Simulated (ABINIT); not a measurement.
AlAs:

```
As Al
1.0
     0.00000    2.83040    2.83040
     2.83040    0.00000    2.83040
     2.83040    2.83040    0.00000
As Al
1 1
Cartesian
  4.2456 4.2456 4.2456
  0.0000 0.0000 0.0000
```

Base run:

| Item | Value |
| --- | --- |
| Program | ABINIT 10.8.3 (patched build) |
| Functional | HSE06 |
| Potentials or basis | SG15 NC PBE v1.2 |
| Cutoff | 816 eV |
| k mesh | 6 × 6 × 6 |
| Occupations | fermi-dirac, width 0.05 eV |
| Spin | no spin polarisation |

Its results: band gap on the k mesh 2.16 eV, indirect (least direct gap 2.93 eV).

Problem. The run is repeated on the same cell with these changes: share of exact exchange from 0.25 to 0.05. What comes out?

Solution. Band gap on the k mesh 1.60 eV, indirect (least direct gap 2.23 eV).

Caveats: exact exchange is summed on a coarse mesh, which widens gaps by tenths of an eV; Libxc's HSE differs a little from that of other programs.

A k mesh can miss the band edges.

Cost: of two timed runs behind this (HSE06 single point; inputs of 2 atoms), the shorter needed 5.7 min of wall time and the longer 8.8 min, on 4 MPI ranks of Arm Neoverse V1. Launch command: `mpirun --bind-to none -np 4 abinit run.abi > log 2>&1`. The hosts were shared, so the times are rough.
